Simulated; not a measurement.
Runs of the program on LaAlGe. The structure is tetragonal, space group I4_1md (No. 109). Conventional cell: a = 4.336 Å, b = 4.336 Å, c = 14.828 Å, α = 90.00°, β = 90.00°, γ = 90.00°. Around La (site symmetry 2mm) lie 6 Ge at 3.28 to 3.31 Å and 6 Al at 3.30 Å. Around Ge (site symmetry 2mm) lie 3 Al at 2.47 to 2.50 Å. Al (site symmetry 2mm) has 3 Ge at 2.47 to 2.50 Å as nearest neighbours.

```csv
level,gap on the mesh (eV),pressure (GPa),relaxed volume (Å³/atom),largest force (eV/Å)
PBEsol,none,0.0,22.82,-
PBEsol+D3(BJ),none,0.0,21.98,0.01
PBEsol+D4,none,0.0,(a),0.01
PBEsol+D3(BJ)-ATM,none,0.0,22.07,0.01
```

Alike in all rows: task relaxation of cell and atoms; potentials or basis built-in PAW; no spin polarisation; cell relaxed; k mesh 9 × 9 × 9; cutoff (eV) 420; smearing fermi-dirac 0.05 eV.

Problem. Fill in the values left out.

Solution. (a) 22.41.

Caveats: the plane-wave basis is chosen anew once the cell has moved, so the energies of steps on either side of that aren't comparable; the PAW data sets come from PBE, with cores solved anew for the run's functional, which leaves a small shift of forces and pressure; pairwise dispersion overbinds metals, which lowers pressure and volume (some runs).

A k mesh can miss the band edges, and the runs leave out spin-orbit coupling on Ge, La.

A gap of «none» marks a metal or a gap under the smearing width.

Run times: 4 timed runs behind this (inputs of 6 atoms) took 2.2 to 2.4 min of wall time each, on 2 threads of Arm Neoverse V1. For example: PBEsol cell relaxation, 2.2 min; PBEsol+D4 cell relaxation, 2.3 min; PBEsol+D3(BJ) cell relaxation, 2.4 min. This isn't a like-for-like benchmark. The hosts were shared with other jobs. The program was a development build.
